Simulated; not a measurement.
LaF3 with oxygen replacing F: gradients before and after relaxing the atoms

Start: a supercell of LaF3 (space group P-3c1) built from a structure deposited in the COD, with all atoms left at the host's positions.

```yaml
crystal:
  lattice:
    - [7.19000, 0.00000, 0.00000]
    - [-7.19000, 12.45345, 0.00000]
    - [0.00000, 0.00000, 7.36700]
  atoms:
    - { symbol: La, position: [0.65870, 0.00000, 0.25000] }
    - { symbol: La, position: [0.65870, 0.50000, 0.25000] }
    - { symbol: La, position: [0.00000, 0.32935, 0.25000] }
    - { symbol: La, position: [0.00000, 0.82935, 0.25000] }
    - { symbol: La, position: [0.34130, 0.17065, 0.25000] }
    - { symbol: La, position: [0.34130, 0.67065, 0.25000] }
    - { symbol: La, position: [0.34130, 0.00000, 0.75000] }
    - { symbol: La, position: [0.34130, 0.50000, 0.75000] }
    - { symbol: La, position: [0.00000, 0.17065, 0.75000] }
    - { symbol: La, position: [0.00000, 0.67065, 0.75000] }
    - { symbol: La, position: [0.65870, 0.32935, 0.75000] }
    - { symbol: La, position: [0.65870, 0.82935, 0.75000] }
    - { symbol: F, position: [0.37580, 0.03115, 0.08130] }
    - { symbol: F, position: [0.37580, 0.53115, 0.08130] }
    - { symbol: F, position: [0.93770, 0.15675, 0.08130] }
    - { symbol: F, position: [0.93770, 0.65675, 0.08130] }
    - { symbol: F, position: [0.68650, 0.31210, 0.08130] }
    - { symbol: F, position: [0.68650, 0.81210, 0.08130] }
    - { symbol: F, position: [0.06230, 0.18790, 0.41870] }
    - { symbol: F, position: [0.06230, 0.68790, 0.41870] }
    - { symbol: F, position: [0.31350, 0.46885, 0.41870] }
    - { symbol: F, position: [0.31350, 0.96885, 0.41870] }
    - { symbol: F, position: [0.62420, 0.34325, 0.41870] }
    - { symbol: F, position: [0.62420, 0.84325, 0.41870] }
    - { symbol: F, position: [0.62420, 0.46885, 0.91870] }
    - { symbol: F, position: [0.62420, 0.96885, 0.91870] }
    - { symbol: F, position: [0.06230, 0.34325, 0.91870] }
    - { symbol: F, position: [0.06230, 0.84325, 0.91870] }
    - { symbol: F, position: [0.31350, 0.18790, 0.91870] }
    - { symbol: F, position: [0.31350, 0.68790, 0.91870] }
    - { symbol: F, position: [0.93770, 0.31210, 0.58130] }
    - { symbol: F, position: [0.93770, 0.81210, 0.58130] }
    - { symbol: F, position: [0.68650, 0.03115, 0.58130] }
    - { symbol: F, position: [0.68650, 0.53115, 0.58130] }
    - { symbol: F, position: [0.37580, 0.15675, 0.58130] }
    - { symbol: F, position: [0.37580, 0.65675, 0.58130] }
    - { symbol: O, position: [0.33333, 0.33333, 0.18250] }
    - { symbol: F, position: [0.33333, 0.83333, 0.18250] }
    - { symbol: F, position: [0.66667, 0.16667, 0.31750] }
    - { symbol: F, position: [0.66667, 0.66667, 0.31750] }
    - { symbol: F, position: [0.66667, 0.16667, 0.81750] }
    - { symbol: F, position: [0.66667, 0.66667, 0.81750] }
    - { symbol: F, position: [0.33333, 0.33333, 0.68250] }
    - { symbol: F, position: [0.33333, 0.83333, 0.68250] }
    - { symbol: F, position: [0.00000, 0.00000, 0.25000] }
    - { symbol: F, position: [0.00000, 0.50000, 0.25000] }
    - { symbol: F, position: [0.00000, 0.00000, 0.75000] }
    - { symbol: F, position: [0.00000, 0.50000, 0.75000] }
```

Sites (sets of like atoms) are named by element and the number of their first atom in this list.

The numbers come from a DFT calculation (PBE, plane waves and PAW, scalar-relativistic, 420 eV cutoff, Γ-centred 3×2×3 k-points, Fermi–Dirac smearing 0.01 eV, cell charge -1).

The largest force at the start is 3.1 eV/Å. Relaxing the ions at fixed cell moves them by 0.296 Å at most (atom 21, F) and 0.107 Å rms.

| site | atom | moved (Å) | first shell before | first shell after | V_zz before (10²¹ V/m²) | η before |
| --- | --- | --- | --- | --- | --- | --- |
| La1 | 1 | 0.054 | 9 F at 2.42–2.61 Å | 10 F at 2.38–2.81 Å; also 1 F at 3.13 Å | -5.03 | 0.25 |
| La2 | 2 | 0.131 | 8 F at 2.42–2.61 Å, 1 O at 2.42 Å | 1 O at 2.26 Å, 5 F at 2.47–2.50 Å; also 3 F at 2.61–2.77 Å | -7.95 | 0.25 |
| La3 | 3 | 0.100 | 1 O at 2.42 Å, 8 F at 2.42–2.61 Å | 1 O at 2.27 Å, 4 F at 2.46–2.50 Å; also 4 F at 2.53–2.77 Å | -9.38 | 0.35 |
| La5 | 5 | 0.130 | 1 O at 2.42 Å, 8 F at 2.42–2.61 Å | 1 O at 2.26 Å, 4 F at 2.48–2.50 Å; also 4 F at 2.56–2.72 Å | -8.12 | 0.30 |
| La6 | 6 | 0.041 | 9 F at 2.42–2.61 Å | 11 F at 2.40–3.11 Å | -4.76 | 0.18 |
| La7 | 7 | 0.037 | 9 F at 2.42–2.61 Å | 11 F at 2.41–3.12 Å | -4.84 | 0.46 |
| La8 | 8 | 0.022 | 9 F at 2.42–2.61 Å | 9 F at 2.41–2.62 Å | -4.92 | 0.47 |
| La9 | 9 | 0.007 | 9 F at 2.42–2.61 Å | 9 F at 2.41–2.63 Å | -5.14 | 0.50 |
| La10 | 10 | 0.030 | 9 F at 2.42–2.61 Å | 11 F at 2.41–3.05 Å | -4.63 | 0.42 |
| La11 | 11 | 0.036 | 9 F at 2.42–2.61 Å | 9 F at 2.40–2.64 Å; also 1 F at 3.02 Å | -5.33 | 0.66 |
| F19 | 19 | 0.295 | 3 La at 2.47–2.61 Å; also 1 La at 3.07 Å | 4 La at 2.42–2.81 Å | -2.14 | 0.25 |
| F21 | 21 | 0.296 | 3 La at 2.47–2.61 Å; also 1 La at 3.07 Å | 4 La at 2.41–2.80 Å | -2.15 | 0.22 |
| F23 | 23 | 0.245 | 3 La at 2.47–2.61 Å; also 1 La at 3.07 Å | 4 La at 2.40–2.98 Å | -2.67 | 0.12 |
| F29 | 29 | 0.098 | 3 La at 2.47–2.61 Å; also 1 La at 3.07 Å | 4 La at 2.46–2.95 Å | -2.85 | 0.06 |
| O | 37 | 0.222 | 3 La at 2.42 Å | 3 La at 2.26–2.27 Å | -2.56 | 0.13 |
| F46 | 46 | 0.165 | 3 La at 2.45 Å | 3 La at 2.43–2.53 Å | -1.90 | 0.51 |

Problem. What are V_zz and η after the relaxation?

Solution. 

| site | atom | V_zz after | η after | change of V_zz |
| --- | --- | --- | --- | --- |
| La1 | 1 | -4.29 | 0.75 | +0.74 |
| La2 | 2 | -9.64 | 0.56 | -1.69 |
| La3 | 3 | -11.15 | 0.45 | -1.77 |
| La5 | 5 | -10.38 | 0.51 | -2.26 |
| La6 | 6 | -3.92 | 0.41 | +0.84 |
| La7 | 7 | -4.22 | 0.98 | +0.62 |
| La8 | 8 | 4.70 | 0.88 | – |
| La9 | 9 | -4.44 | 0.80 | +0.70 |
| La10 | 10 | 4.99 | 0.65 | – |
| La11 | 11 | 5.25 | 1.00 | – |
| F19 | 19 | 1.46 | 0.64 | – |
| F21 | 21 | 1.50 | 0.38 | – |
| F23 | 23 | 1.91 | 0.90 | – |
| F29 | 29 | -1.46 | 0.40 | +1.39 |
| O | 37 | -0.26 | 0.68 | +2.30 |
| F46 | 46 | -2.56 | 0.24 | -0.66 |

The largest change of V_zz along a kept axis is on O, from -2.56 to -0.26. The whole tensor moves most on La11, by 4.86 along its most changed direction. In per cent, |V_zz| changes by -18 to +28 on La, -49 to +35 on F, -90 on O (all sites that start above 0.5, bar those whose gradient vanishes or changes sign or whose main axis turns by over 40°). Where |V_zz| stays above 0.1 and the axes keep their order, η moves most on La7, from 0.46 to 0.98. On O V_xx and V_yy change places (or their axes turn by over 50°), so the two values of η hide a larger change. On La11, La8, La10, F23, F21, F19 the largest principal value lies along another axis in the second run, so the two V_zz can't be compared directly. The table leaves out 32 of the 48 sites, with |V_zz| up to 4.76; their tensors move by 2.21 at most along any direction. The statements above cover all sites. The host's own positions weren't relaxed first, so part of the change far from the defect can be the host's relaxation.

The defect repeats with the cell of 48 atoms, so it feels its images: sites between two images don't show the values beside a lone defect, and zeros or small values of η there can come from the images' arrangement. F and La carry a gradient in the pure host already, so the values there aren't the defect's effect alone. A uniform background compensates the cell's charge. Without spin–orbit coupling (the program notes it for La) the gradients can shift by some per cent, and by up to a factor of two, as the program warns.
Before: The neighbours have not yet relaxed around the defect (largest force 3.1 eV/Å), so the values at and beside it are those of a strained start, not of the defect in a real crystal.

Run times: of two timed runs behind this (inputs of 48 atoms), the shorter took 33 s of wall time and the longer 3.2 min, on 4 threads of AMD EPYC 9R45 (Zen 5). Launch command: `dft run input.yaml --threads 4 --pin off --max-ram 8192MiB --backend cpu --events-out ev --progress --plain --runs-dir out`. The machines were shared, and the program was a development build.
